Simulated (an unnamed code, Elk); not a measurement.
**Do two all-electron codes agree on CuCl?**

```
Cu Cl
1.0
     0.00000    2.71010    2.71010
     2.71010    0.00000    2.71010
     2.71010    2.71010    0.00000
Cu Cl
1 1
Direct
  0.00000 0.00000 0.00000
  0.75000 0.75000 0.75000
```

Atoms are numbered in the order listed.

The cell is COD entry 9013925, as deposited and not checked against the literature; nothing was relaxed.

Levels of theory: DFT, PBE, all-electron LAPW, scalar-relativistic (unnamed code); DFT, PBE, all-electron APW+lo, Dirac cores, scalar-relativistic bands (Elk 11.2.3 with local patches).

For LAPW: a Γ-centred 13×13×13 k mesh, Fermi–Dirac smearing of 0.05 eV, basis error target 0.25 meV/atom, no spin polarisation. Elk uses a Γ-centred 11×11×11 k mesh, Fermi–Dirac smearing of 0.0544 eV, R·Kmax = 8 on the mean sphere radius, lmax = 10; local orbitals for empty d or f shells were added to the species files.

Levels are in eV from the valence-band top of each run, named by the unnamed code's filling and matched by band index.

Give the gap or its absence and band levels at some symmetry points as each program finds them.

Gap: 0.53 eV, direct at Γ.
| quantity | unnamed code | Elk | difference |
| --- | --- | --- | --- |
| band gap (eV) | 0.531 | 0.528 | -0.003 |
| third level below zero at U (-0.375, -0.375, 0.250) | -1.318 | -1.318 | 0.000 |
| highest filled level at U (-0.375, -0.375, 0.250) | -0.865 | -0.864 | +0.001 |
| lowest empty level at U (-0.375, -0.375, 0.250) | 4.198 | 4.200 | +0.002 |
| third level below zero at X (-0.500, -0.500, 0.000) | -1.283 | -1.284 | -0.001 |
| highest filled level at X (-0.500, -0.500, 0.000) | -1.086 | -1.085 | +0.001 |
| lowest empty level at X (-0.500, -0.500, 0.000) | 3.433 | 3.439 | +0.006 |
| third level below zero at L (0.000, 0.000, 0.500) | -1.345 | -1.344 | +0.001 |
| highest filled level at L (0.000, 0.000, 0.500) | -0.555 | -0.555 | 0.000 |
| lowest empty level at L (0.000, 0.000, 0.500) | 2.875 | 2.869 | -0.006 |

How closely do the listed levels (all under 8 eV) agree, and where least?

On average within 2 meV; the largest difference is 6 meV, for the lowest empty level at X (-0.500, -0.500, 0.000). Mesh, smearing or basis can differ between the runs, so the differences give a measure of numerical error and don't rank the programs.

Wall time of the runs with 2 atoms in the input: unnamed code, 48 s on one thread (processor not recorded). Some hosts were shared with other jobs. The unnamed code was a development build.
